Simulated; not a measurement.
NbTe: convergence with smearing width

Input of the first run (smearing width 0.3 eV); the others differ in this setting and in those tied to it:

Contents of input.yaml:

```yaml
crystal:
  lattice:
    - [3.7029743866, 0.0, 0.0]
    - [-1.8514871933, 3.2068698884, 0.0]
    - [0.0, 0.0, 3.694211]
  atoms:
    - { symbol: Te, position: [0.665362, 0.329518, -0.005636] }
    - { symbol: Nb, position: [0.000673, -0.002715, 0.506854] }
hamiltonian:
  xc: lda
  pseudopotentials: { kind: paw }
  hubbard: { sites: [{ species: Nb, l: d, u_eff: 4.0 }] }
kpoints:
  mp_grid: { grid: [6, 6, 5] }
scf:
  occupations: { method: gaussian, width: 0.3 }
output:
  forces: true
  stress: true
  eigenvalues: true
```

Potentials or basis: built-in PAW.

Run with:

```sh
$ dft run input.yaml --threads 2 --pin off --max-ram 5632MiB --backend cpu --events-out ev --progress --plain --runs-dir out
```

The cell isn't the ideal one: atoms moved at random, drawn with an rms of 0.05 Å.

The cell comes from a database or a generator and needn't be the stable form of this composition.

Hardware: 2 threads of Arm Neoverse V2, on a shared host.

Task: The values tried are 0.3 eV, 0.2 eV, 0.15 eV, 0.1 eV, 0.05 eV, 0.025 eV, 0.01 eV, 0.005 eV, loosest first. From which on does the largest force stay within 0.005 eV/Å of the tightest run that finished?

Result: From 0.025 eV on.

```csv
smearing width,"energy less the tightest run, at zero smearing (meV/atom)",pressure (GPa),largest force (eV/Å),SCF cycles,CPU time (s),peak memory (GiB)
0.3 eV,-0.27,-6.27,0.417,11,12,0.39
0.2 eV,-0.24,-6.44,0.425,11,11,0.39
0.15 eV,-0.33,-6.49,0.428,11,12,0.39
0.1 eV,0.02,-6.50,0.428,14,14,0.39
0.05 eV,0.15,-6.47,0.420,16,16,0.39
0.025 eV,-0.02,-6.46,0.413,11,11,0.39
0.01 eV,0.01,-6.46,0.413,14,34,0.43
0.005 eV,0.00,-6.46,0.413,10,11,0.39
```

Against the tightest run, the energy stays within 1 meV/atom from 0.3 eV on; the pressure stays within 0.1 GPa from 0.2 eV on. Narrower smearing needs a denser k mesh, so at a fixed mesh the narrowest width isn't the most accurate. The tightest run that finished is the yardstick and may itself not be fully converged.

Caveat, for the tightest run too: U without spin polarisation on a metal has little footing; the PAW data sets come from PBE, with cores solved anew for the run's functional, which leaves a small shift of forces and pressure; the U is typed as a test and isn't derived for this compound. The run has no spin-orbit coupling, so splittings on Te are missing.
